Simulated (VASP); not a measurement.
# AlGaAs2 (R3m) in VASP: single point with PBEsol

Aim: the single point of AlGaAs2 with PBEsol.

Everything below comes from runs of VASP 6.6.1. Logs are shortened: lines on timing, memory, paths and dates and some standing lists are left out, and cuts for length are marked.

### 1 The crystal as given

Symmetry: R3m, No. 160, trigonal system. Conventional cell: a = 4.011 Å, b = 4.011 Å, c = 19.638 Å, α = 90.00°, β = 90.00°, γ = 120.00°. Around Al (site symmetry 3m) lie 4 As at 2.45 to 2.46 Å. Around Ga (site symmetry 3m) lie 4 As at 2.46 Å. As (site symmetry 3m) has 1 Al at 2.46 Å and 3 Ga at 2.46 Å as nearest neighbours. As (site symmetry 3m) has 3 Al at 2.45 Å and 1 Ga at 2.46 Å as nearest neighbours.

The cell comes from a database or a generator and needn't be the stable form of this composition.

### 2 Single point, PBEsol

Input file INCAR:

```
PREC = Accurate ; ENCUT = 520
EDIFF = 1E-6 ; ISMEAR = 0
SIGMA = 0.1 ; LREAL = False
LASPH = True ; NELM = 100
ALGO = Normal ; ISIF = 2
LWAVE = False ; LCHARG = True
GGA = PS ; LELF = True
LVHAR = True ; NBANDS = 21
```

Input file KPOINTS:

```
Automatic mesh
0
Gamma
  6 6 6
```

Input file POSCAR:

```
AlGaAs2
1.0
    2.0056614335      1.1579691685      6.5458783057
   -2.0056614335      1.1579691685      6.5458783057
    0.0000000000     -2.3159383371      6.5458783057
Al Ga As
1 1 2
Direct
    0.9997588800      0.9997588800      0.9997588800
    0.5001289500      0.5001289500      0.5001289500
    0.1248442400      0.1248442400      0.1248442400
    0.6252689300      0.6252689300      0.6252689300
```

Potentials or basis: VASP PAW PBE potentials, release 64 (Al, Ga_d, As).

Run with:

```sh
cat potpaw_PBE.64/Al/POTCAR potpaw_PBE.64/Ga_d/POTCAR potpaw_PBE.64/As/POTCAR > POTCAR
mpirun -np 1 vasp_std > vasp.out
```

OUTCAR:

```text
PREC = Accurate
   ENCUT = 520
   EDIFF = 1E-6
   ISMEAR = 0
   LREAL = False
   LASPH = True
   NELM = 100
   ISIF = 2
   GGA = PS

 ion  position               nearest neighbor table
   1  1.000  1.000  1.000-   4 2.45   4 2.45   4 2.45   3 2.46
   2  0.500  0.500  0.500-   4 2.46   3 2.46   3 2.46   3 2.46
   3  0.125  0.125  0.125-   1 2.46   2 2.46   2 2.46   2 2.46
   4  0.625  0.625  0.625-   1 2.45   1 2.45   1 2.45   2 2.46

  LATTYP: Found a trigonal (rhomboedric) cell.
 ALAT       =     6.9434928656
 COS(alpha) =     0.8331257773

  Lattice vectors:

 A1 = (   2.0056614335,   1.1579691685,   6.5458783057)
 A2 = (  -2.0056614335,   1.1579691685,   6.5458783057)
 A3 = (   0.0000000000,  -2.3159383371,   6.5458783057)

Analysis of symmetry for initial positions (statically):
=====================================================================
 Subroutine PRICEL returns:
 Original cell was already a primitive cell.

 Routine SETGRP: Setting up the symmetry group for a
 trigonal (rhombohedral) supercell.

 Subroutine GETGRP returns: Found  6 space group operations
 (whereof  6 operations were pure point group operations)
 out of a pool of 12 trial point group operations.

The static configuration has the point symmetry C_3v.

Analysis of symmetry for dynamics (positions and initial velocities):
=====================================================================
 Subroutine PRICEL returns:
 Original cell was already a primitive cell.

 Routine SETGRP: Setting up the symmetry group for a
 trigonal (rhombohedral) supercell.

 Subroutine GETGRP returns: Found  6 space group operations
 (whereof  6 operations were pure point group operations)
 out of a pool of 12 trial point group operations.

The dynamic configuration has the point symmetry C_3v.

 Subroutine INISYM returns: Found  6 space group operations
 (whereof  6 operations are pure point group operations),
 and found     1 'primitive' translations

----------------------------------------------------------------------------------------

                                     Primitive cell

  volume of cell :      91.2166

  direct lattice vectors                    reciprocal lattice vectors
     2.005661433  1.157969168  6.545878306     0.249294318  0.143930142  0.050922629
    -2.005661433  1.157969168  6.545878306    -0.249294318  0.143930142  0.050922629
     0.000000000 -2.315938337  6.545878306     0.000000000 -0.287860284  0.050922629

  length of vectors
     6.943492866  6.943492866  6.943492866     0.292329706  0.292329706  0.292329706

  position of ions in fractional coordinates (direct lattice)
     0.999758880  0.999758880  0.999758880
     0.500128950  0.500128950  0.500128950
     0.124844240  0.124844240  0.124844240
     0.625268930  0.625268930  0.625268930

  ion indices of the primitive-cell ions
   primitive index   ion index
                 1           1
                 2           2
                 3           3
                 4           4

----------------------------------------------------------------------------------------

 KPOINTS: Automatic mesh

Automatic generation of k-mesh.
 Grid dimensions read from file:
 generate k-points for:    6    6    6

 Generating k-lattice:

  Cartesian coordinates                     Fractional coordinates (reciprocal lattice)
     0.041549053  0.023988357  0.008487105     0.166666667  0.000000000  0.000000000
    -0.041549053  0.023988357  0.008487105     0.000000000  0.166666667  0.000000000
     0.000000000 -0.047976714  0.008487105     0.000000000  0.000000000  0.166666667

  Length of vectors
     0.048721618  0.048721618  0.048721618

  Shift w.r.t. Gamma in fractional coordinates (k-lattice)
     0.000000000  0.000000000  0.000000000

 Subroutine IBZKPT returns following result:
 ===========================================

 Found     32 irreducible k-points:

 Following reciprocal coordinates:
            Coordinates               Weight
  0.000000  0.000000  0.000000      1.000000
  0.166667 -0.000000 -0.000000      6.000000
  0.333333 -0.000000  0.000000      6.000000
  0.500000 -0.000000  0.000000      3.000000
  0.166667  0.166667 -0.000000      6.000000
  0.333333  0.166667 -0.000000     12.000000
[... 16 lines left out ...]
  0.500000  0.500000  0.166667      6.000000
 -0.333333  0.500000  0.166667     12.000000
 [... further k-points ...]
   k-points           NKPTS =     32   k-points in BZ     NKDIM =     32   number of bands    NBANDS=     21
   number of dos      NEDOS =    301   number of ions     NIONS =      4
   total plane-waves  NPLWV = 157464
   dimension x,y,z NGX =    54 NGY =   54 NGZ =   54
   dimension x,y,z NGXF=   108 NGYF=  108 NGZF=  108
   ions per type =               1   1   2
   NGX,Y,Z   is equivalent  to a cutoff of  12.93, 12.93, 12.93 a.u.
   NGXF,Y,Z  is equivalent  to a cutoff of  25.86, 25.86, 25.86 a.u.
 SYSTEM =  unknown system
   PREC   = accura    normal or accurate (medium, high low for compatibility)
   ISTART =      0    job   : 0-new  1-cont  2-samecut
   ICHARG =      2    charge: 1-file 2-atom 10-const
   ISPIN  =      1    spin polarized calculation?
   LNONCOLLINEAR =      F non collinear calculations
   LSORBIT =      F    spin-orbit coupling
   LASPH  =      T    aspherical Exc in radial PAW
   ENCUT  =  520.0 eV  38.22 Ry    6.18 a.u.  12.91 12.91 12.91*2*pi/ulx,y,z
   NELM   =    100;   NELMIN=  2; NELMDL= -5     # of ELM steps
   EDIFF  = 0.1E-05   stopping-criterion for ELM
   LREAL  =      F    real-space projection
   EDIFFG = 0.1E-04   stopping-criterion for IOM
   NSW    =      0    number of steps for IOM
   IBRION =     -1    ionic relax: 0-MD 1-quasi-New 2-CG
   NFREE  =      0    steps in history (QN), initial steepest desc. (CG)
   ISIF   =      2    stress and relaxation
   ISYM   =      2    0-nonsym 1-usesym 2-fastsym
   POTIM  = 0.5000    time-step for ionic-motion
   TEBEG  =    0.0;   TEEND  =   0.0 temperature during run
   PSTRESS=    0.0 pullay stress
   NELECT =      26.0000    total number of electrons
   NUPDOWN=      -1.0000    fix difference up-down
   EMIN   =  10.00;   EMAX   =-10.00  energy-range for DOS
   EFERMI =   0.00;   METHOD = LEGACY
   ISMEAR =     0;   SIGMA  =   0.10  broadening in eV -4-tet -1-fermi 0-gaus
   EFERMI_NEDOS =   21; number of points for ismear=-14 and -15
   IALGO  =     38    algorithm
   IMIX   =      4    mixing-type and parameters
     AMIX     =   0.40;   BMIX     =  1.00
     AMIX_MAG =   1.60;   BMIX_MAG =  1.00
  volume/ion in A,a.u.               =      22.80       153.89
  Fermi-wavevector in a.u.,A,eV,Ry     =   1.077394  2.035980 15.793351  1.160779
  Thomas-Fermi vector in A             =   2.213305
   LORBIT       =      0    0 simple, 1 ext, 2 COOP (PROOUT), +10 PAW based schemes
   GGA     = PS    functional components
   LHFCALC =     F    Hartree Fock is set to
   AEXX    =    0.0000 exact exchange contribution
   IVDW    =     0    specifies the selected vdW correction
   LEPSILON=     F    determine dielectric tensor
   LRPA    =     F    only Hartree local field effects (RPA)
 non-spin polarized calculation
 Gauss-broadening in eV      SIGMA  =   0.10
  energy-cutoff  :      520.00
  volume of cell :       91.22
 maximum number of plane-waves:      2482
 NGX is ok and might be reduce to    54
   NGX = 25   NGY = 25   NGZ = 25

 number of electron      26.0000001 magnetization

 Free energy of the ion-electron system (eV)
  ---------------------------------------------------
  ext. energy  EPLUGINS =         0.00000000
  ---------------------------------------------------
  free energy    TOTEN  =       -19.12612399 eV

  energy without entropy =      -19.12612399  energy(sigma->0) =      -19.12612399

 E-fermi :   4.1632     XC(G=0):  -9.4513

 val. band max:        3.7454199591   @ k =   0.0000   0.0000   0.0000
 cond. band min:       4.5609833355   @ k =   0.0000   0.0000   0.0000
 fundamental gap:      0.8155633764
 Fermi energy:         4.1632029998

 k-point     1 :       0.0000    0.0000    0.0000
  band No.  band energies     occupation
      1     -10.8640      2.00000
      2     -10.8131      2.00000
      3     -10.8131      2.00000
      4     -10.7486      2.00000
      5     -10.7486      2.00000
      6      -8.5458      2.00000
[... 13 lines left out ...]
     20       8.3218      0.00000
     21      11.3010      0.00000

 k-point     2 :       0.1667   -0.0000   -0.0000
  band No.  band energies     occupation
      1     -10.8658      2.00000
      2     -10.8197      2.00000
      3     -10.8066      2.00000
      4     -10.7520      2.00000
      5     -10.7478      2.00000
      6      -8.2736      2.00000
[... 13 lines left out ...]
     20       9.2274      0.00000
     21      11.3657      0.00000

 k-point     3 :       0.3333   -0.0000    0.0000
  band No.  band energies     occupation
      1     -10.8811      2.00000
      2     -10.8199      2.00000
      3     -10.7952      2.00000
      4     -10.7583      2.00000
      5     -10.7442      2.00000
      6      -7.5391      2.00000
[... 13 lines left out ...]
     20      10.9466      0.00000
     21      11.1564      0.00000

 k-point     4 :       0.5000   -0.0000    0.0000
  band No.  band energies     occupation
      1     -10.8916      2.00000
      2     -10.8167      2.00000
      3     -10.7908      2.00000
      4     -10.7611      2.00000
      5     -10.7412      2.00000
      6      -6.7625      2.00000
[... 13 lines left out ...]
     20      10.3510      0.00000
     21      10.8979      0.00000

 k-point     5 :       0.1667    0.1667   -0.0000
  band No.  band energies     occupation
      1     -10.8659      2.00000
      2     -10.8197      2.00000
      3     -10.8066      2.00000
      4     -10.7520      2.00000
      5     -10.7478      2.00000
      6      -8.2518      2.00000
[... 13 lines left out ...]
     20       9.4251      0.00000
     21      10.6896      0.00000
[... 382 lines left out ...]
     20      10.8005      0.00000
     21      11.9747      0.00000

 k-point    22 :      -0.1667    0.3333    0.1667
  band No.  band energies     occupation
      1     -10.8864      2.00000
      2     -10.8189      2.00000
      3     -10.7932      2.00000
      4     -10.7580      2.00000
      5     -10.7450      2.00000
      6      -7.0322      2.00000
[... 13 lines left out ...]
     20      10.9302      0.00000
     21      11.2707      0.00000

 k-point    23 :       0.5000    0.5000    0.1667
  band No.  band energies     occupation
      1     -10.8818      2.00000
      2     -10.8195      2.00000
      3     -10.7952      2.00000
      4     -10.7582      2.00000
      5     -10.7442      2.00000
      6      -7.3160      2.00000
[... 13 lines left out ...]
     20      11.6937      0.00000
     21      11.9946      0.00000

 k-point    24 :      -0.3333    0.5000    0.1667
  band No.  band energies     occupation
      1     -10.8869      2.00000
      2     -10.8183      2.00000
      3     -10.7932      2.00000
      4     -10.7580      2.00000
      5     -10.7449      2.00000
      6      -6.8469      2.00000
[... 13 lines left out ...]
     20      11.4367      0.00000
     21      12.0112      0.00000

 [... further k-points ...]
[... 5 lines left out ...]
  --------------------------------------------------------------------------------------
  -------------------------------------------------------------------------------------
  Total        0.0575468      0.0575468      0.0052742     -0.0000000     -0.0000000      0.0000000
  in kB        1.0107834      1.0107834      0.0926392     -0.0000000     -0.0000000      0.0000000
  external PRESSURE =       0.7047354 kB  Pullay stress =       0.0000000 kB

 VOLUME and BASIS-vectors are now :
 -----------------------------------------------------------------------------
  energy-cutoff  :      520.00
  volume of cell :       91.22
      direct lattice vectors                 reciprocal lattice vectors
     2.005661433  1.157969168  6.545878306     0.249294318  0.143930142  0.050922629
    -2.005661433  1.157969168  6.545878306    -0.249294318  0.143930142  0.050922629
     0.000000000 -2.315938337  6.545878306     0.000000000 -0.287860284  0.050922629

 POSITION                                       TOTAL-FORCE (eV/Angst)
 -----------------------------------------------------------------------------------
      0.00000     -0.00000     19.63290         0.000000      0.000000     -0.011661
      0.00000     -0.00000      9.82135         0.000000     -0.000000      0.002136
      0.00000     -0.00000      2.45165         0.000000     -0.000000      0.046362
      0.00000     -0.00000     12.27880         0.000000      0.000000     -0.036837
 -----------------------------------------------------------------------------------
    total drift:                               -0.000000      0.000000      0.000234

  FREE ENERGIE OF THE ION-ELECTRON SYSTEM (eV)
  ---------------------------------------------------
  free  energy   TOTEN  =       -19.1261239860 eV

  energy  without entropy=      -19.1261239859  energy(sigma->0) =      -19.12612399
```

Wall time 3.7 min (1 thread of Intel Xeon Platinum 8488C (Sapphire Rapids), shared host); peak memory 0.41 GiB.

Results:

```
Free energy            : -19.1261 eV
Pressure               : 0.1 GPa
Largest force          : 0.046 eV/Å
Band gap on the k mesh : 0.82 eV, direct
```

Forces on the atoms (eV/Å):
```
Al   0.000  0.000 -0.012
Ga   0.000  0.000  0.002
As   0.000  0.000  0.046
As   0.000  0.000 -0.037
```

Caveat: the PAW data sets were made with another functional, which shifts forces and pressure a little. A hybrid or GW would open this gap; PBEsol tends to underestimate it.
